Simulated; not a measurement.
Density of states of TaAlO₄ (Cmmm, a = 6.379 Å, b = 6.497 Å, c = 2.987 Å, α = 90.00°, β = 90.00°, γ = 90.00°), in states per eV and primitive cell, averaged over bins of 0.5 eV. Computed with an electronic-structure code, DFT r2SCAN, scalar-relativistic, plane waves, PAW.

Plane waves to 500 eV, a k mesh through Γ of 6×6×10 on the computed 6-atom cell and Gaussian smearing (0.02 eV); no spin polarisation.

The cell is relaxed at this level. The states (both spins) are summed by tetrahedra on a 9×9×15 mesh at the self-consistent density. Energies are bin centres; the table starts no lower than −8 eV and ends at 6 eV, or lower where the solved bands end.

The gap is 2.41 eV at this level, with the zero inside it.

```tsv
E − E_F (eV)	total	O 2p	Ta 5d	Al 3p	Al 3s
-7.80	1.93	1.33	0.30	0.04	0.18
-7.30	2.10	1.49	0.29	0.07	0.15
-6.80	3.71	2.67	0.63	0.21	0.05
-6.30	3.95	2.91	0.69	0.17	0.03
-5.80	3.25	2.47	0.49	0.12	0.02
-5.30	3.11	2.43	0.41	0.11	0.03
-4.80	4.00	3.28	0.38	0.12	0.04
-4.30	4.08	3.47	0.35	0.08	0.02
-3.80	4.06	3.59	0.23	0.10	0.02
-3.30	4.82	4.36	0.23	0.08	0.02
-2.80	3.70	3.42	0.13	0.05	0.01
-2.30	5.92	5.63	0.13	0.03	0.00
-1.80	2.21	2.14	0.02	0.01	0.00
-1.30	0.28	0.27	0.00	0.00	0.00
-0.80	0.00	0.00	0.00	0.00	0.00
-0.30	0.00	0.00	0.00	0.00	0.00
0.20	0.00	0.00	0.00	0.00	0.00
0.70	0.00	0.00	0.00	0.00	0.00
1.20	0.11	0.02	0.08	0.00	0.00
1.70	0.90	0.16	0.67	0.01	0.02
2.20	0.60	0.12	0.44	0.01	0.01
2.70	1.34	0.26	1.01	0.02	0.02
3.20	4.37	0.86	3.24	0.09	0.07
3.70	3.20	0.61	2.48	0.03	0.01
4.20	1.40	0.34	0.96	0.04	0.00
4.70	0.08	0.02	0.05	0.00	0.00
5.20	0.00	0.00	0.00	0.00	0.00
5.70	0.04	0.00	0.00	0.00	0.01
```

The columns after the total are the main Löwdin projections on the occupied valence shells of the potentials; 3 others are left out. The rest of the total lies in those, in shells that are empty in the free atom, which aren't projected, and between the atoms.

Spin-orbit coupling is left out, which matters for the bands of heavy elements.

Whether TaAlO4 exists in this form wasn't checked.

Time and hardware: 3 timed runs behind this took 4.1 s to 1.9 min of wall time each, on one thread (processor not recorded). Among them: r2SCAN single point, 1.9 min. The program was a development build.
